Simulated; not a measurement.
## MgPd: moving Pd off its site

MgPd, Pm-3m, a = 3.160 Å (as given, not relaxed at this level: -1.7 GPa). The structure is a COD entry; whether it is the stable form wasn't checked. The program: PBEsol, PAW, 420 eV, Γ-centred 16×16×16 mesh on 2 atoms, Gaussian smearing 0.15 eV; no spin polarisation.

```
Mg Pd
1.0
     3.16000    0.00000    0.00000
     0.00000    3.16000    0.00000
     0.00000    0.00000    3.16000
Mg Pd
1 1
Direct
  0.00000 0.00000 0.00000
  0.50000 0.50000 0.50000
```

Atom 2 (Pd) moves by x along the unit vector (-0.577, -0.577, -0.577), with its periodic images; all else is held. y is the free energy of the cell over the start, F the force along the path summed over the moved atoms. Symmetry makes y even in x.

| x (Å) | y (meV) | F (eV/Å) |
| --- | --- | --- |
| -0.5000 | ? | ? |
| -0.2500 | 139.1 | 1.18 |
| 0.0000 | 0.0 | 0.00 |
| 0.0625 | 8.2 | -0.26 |
| 0.1250 | 33.3 | -0.54 |
| 0.1875 | 76.3 | -0.84 |
| 0.3125 | 224.4 | -1.56 |
| 0.3750 | 336.0 | -2.02 |
| 0.4375 | 478.6 | -2.56 |

Task: Fit y = c2 x² + c4 x⁴ to the energies of the other rows, give the force constant, and predict energy and force of the missing row.

Result: Least squares on the rows shown. y = 2089.5 x² + 2143.5 x⁴. The force constant is 2 c2 = 4.18 eV/Å² (for all images moving together, not for a lone atom). With two atoms in a cubic cell this is the optical mode at Γ (in a metal it hangs on mesh and smearing): ω = 521.5 √(2 c2/μ) = 240 cm⁻¹ for μ = 19.79 u. The force −dy/dx at the missing row is 3.16 eV/Å (computed 3.22). At x = -0.5000 the fit asked for gives 656.3 meV. The run gave 658.7 meV, so the fit is 2.4 meV too low, a small miss on the scale of the series.

Run times: 9 of the runs behind this (PBEsol single point; inputs of 2 atoms) took 6.7 to 17 s of wall time each (median 17 s), on one thread of Arm Neoverse V1. Launch command: `dft run input.yaml --threads 1 --pin off --max-ram 2560MiB --backend cpu --events-out ev --progress --plain --runs-dir out`. The hosts were shared, and the program was a development build.
